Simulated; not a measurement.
## BaPbS2O8: O-17 NMR of the central transition

Cell: a computed structure from the Materials Project (it need not be an observed phase), taken as it stands.

Space group Pmc2_1 (No. 26); a = 5.5099, b = 7.1567, c = 8.7800 Å.

```
site  Wyckoff  site symmetry       x       y       z
  Ba       2b            m..  0.5000  0.4112  0.3159
  Pb       2a            m..  0.0000  0.0839  0.6876
  S5       2b            m..  0.5000  0.0623  0.9357
  S7       2a            m..  0.0000  0.4380  0.0636
  O9       4c              1  0.7228  0.9404  0.9204
 O11       4c              1  0.2191  0.5609  0.0803
 O17       2b            m..  0.5000  0.1995  0.8081
 O19       2a            m..  0.0000  0.2965  0.1896
 O21       2b            m..  0.5000  0.1513  0.0871
 O23       2a            m..  0.0000  0.3491  0.9113
```

One atom of each set is listed.

All values are calculated (DFT, PBE, plane waves and PAW, scalar-relativistic, 420 eV cutoff, Γ-centred 4×3×3 k-points, Fermi–Dirac smearing 0.02 eV), not measured.

O-17 has I = 5/2 and Q = -25.58 mb (Pyykkö 2018); at 18.8 T its Larmor frequency is ν₀ = 108.6 MHz. Only the quadrupole interaction is simulated: positions count from each site's isotropic chemical shift, and J coupling is left out, as are shift anisotropy and dipolar coupling, which fast spinning averages.

Question: Give C_Q, η, the quadrupolar product P_Q = |C_Q|(1 + η²/3)^½, the second-order isotropic shift and the breadth of the pattern (fast magic-angle spinning) for each O site.

Answer: 

| site | first shell | C_Q (MHz) | η | P_Q (MHz) | δ_QIS (ppm) | breadth (kHz) |
| --- | --- | --- | --- | --- | --- | --- |
| O9 | 1 S at 1.51 Å; also 2 Pb at 2.75–2.80 Å, 1 Ba at 2.95 Å | -7.99 | 0.07 | 7.99 | -32.5 | 7.73 |
| O11 | 1 S at 1.50 Å; also 2 Ba at 2.80 Å, 1 Pb at 2.97 Å | -7.96 | 0.05 | 7.96 | -32.3 | 7.63 |
| O17 | 1 S at 1.49 Å; also 1 Ba at 2.79 Å, 2 Pb at 3.06 Å | -8.10 | 0.04 | 8.10 | -33.4 | 7.88 |
| O19 | 1 S at 1.50 Å; also 1 Pb at 2.72 Å, 2 Ba at 3.08 Å | -8.26 | 0.05 | 8.27 | -34.8 | 8.23 |
| O21 | 1 S at 1.47 Å; also 1 Ba at 2.74 Å, 2 Pb at 3.35 Å | -8.15 | 0.03 | 8.16 | -33.9 | 7.96 |
| O23 | 1 S at 1.48 Å; also 1 Pb at 2.73 Å | -8.46 | 0.00 | 8.46 | -36.5 | 8.48 |

δ_QIS = −(ν_Q²/30ν₀²)[I(I+1) − 3/4](1 + η²/3) × 10⁶ ppm with ν_Q = 3|C_Q|/[2I(2I−1)]; it falls as 1/B₀² in ppm, and the breadth as 1/B₀ in kHz.

At O9, O11, O17, O19, O21 and O23 V_zz points along its bond to S (within 3°) in each case.

Time and hardware: the run behind this (24 atoms in its input) took 72 s (wall time) on one thread of Arm Neoverse V2. Command: `dft run input.yaml --threads 1 --pin off --max-ram 2560MiB --backend cpu --events-out ev --progress --plain --runs-dir out`. The host was shared, and the program was a development build.
